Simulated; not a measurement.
Hf:

```
Hf
1.0
    -1.80500    1.80500    1.80500
     1.80500   -1.80500    1.80500
     1.80500    1.80500   -1.80500
Hf
1
Cartesian
  0.0000 0.0000 0.0000
```

This isn't the form of Hf at room conditions, which is hcp.

Program: an electronic-structure code. Alike in all runs: task band structure; potentials or basis all-electron LAPW, scalar-relativistic; no spin polarisation; cell as given; k mesh 10 × 10 × 10; smearing fermi-dirac 0.05 eV; basis error allowed 0.001 eV/atom.

Order these runs on this cell by their pressure, lowest first.
A. level LDA; cutoff (eV) 214
B. level PBEsol; cutoff (eV) 213
C. level r2SCAN; cutoff (eV) 213

A (-12.6 GPa), B (-9.0 GPa), C (-5.5 GPa).

Run times: 3 timed runs behind this took 6 to 7.9 s of wall time each, on one thread of Arm Neoverse V2. The hosts were shared with other jobs. The program was a development build.
